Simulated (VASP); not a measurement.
A run of VASP 6.6.1 is set up as follows.

INCAR

```
SYSTEM = BiSe
  PREC = Accurate
  ENCUT = 520
  EDIFF = 1E-6
  ISMEAR = 1
  SIGMA = 0.2
  LREAL = .False.
  LASPH = .True.
  NELM = 100
  ALGO = Fast
  ISIF = 2
  LWAVE = .False.
  LCHARG = .False.
  GGA = PE
  NBANDS = 18
```

KPOINTS

```
regular mesh
0
Gamma
  7 7 7
  0 0 0
```

The input POSCAR:

```
BiSe
1.0
    0.0000000000      2.9950000000      2.9950000000
    2.9950000000      0.0000000000      2.9950000000
    2.9950000000      2.9950000000      0.0000000000
Bi Se
1 1
Direct
    0.0000000000      0.0000000000      0.0000000000
    0.5000000000      0.5000000000      0.5000000000
```

Potentials or basis: VASP PAW PBE potentials, release 64 (Bi_d, Se).

Launch:

```bash
$ cat potpaw_PBE.64/Bi_d/POTCAR potpaw_PBE.64/Se/POTCAR > POTCAR
$ mpirun -np 1 vasp_std > vasp.out
```

Task: Predict the pressure.

Result: 5.7 GPa.

Task: What does it give for the band gap on the k mesh?

Result: None (metal or under the smearing width).

Caveat: spin-orbit coupling is left out, which moves the levels of the heavy elements.

Timing: the PBE single point behind this (2 atoms in its input) took 32 s of wall time on one MPI rank of AMD EPYC 7R13 (Zen 3). The host was shared, so the time is rough.
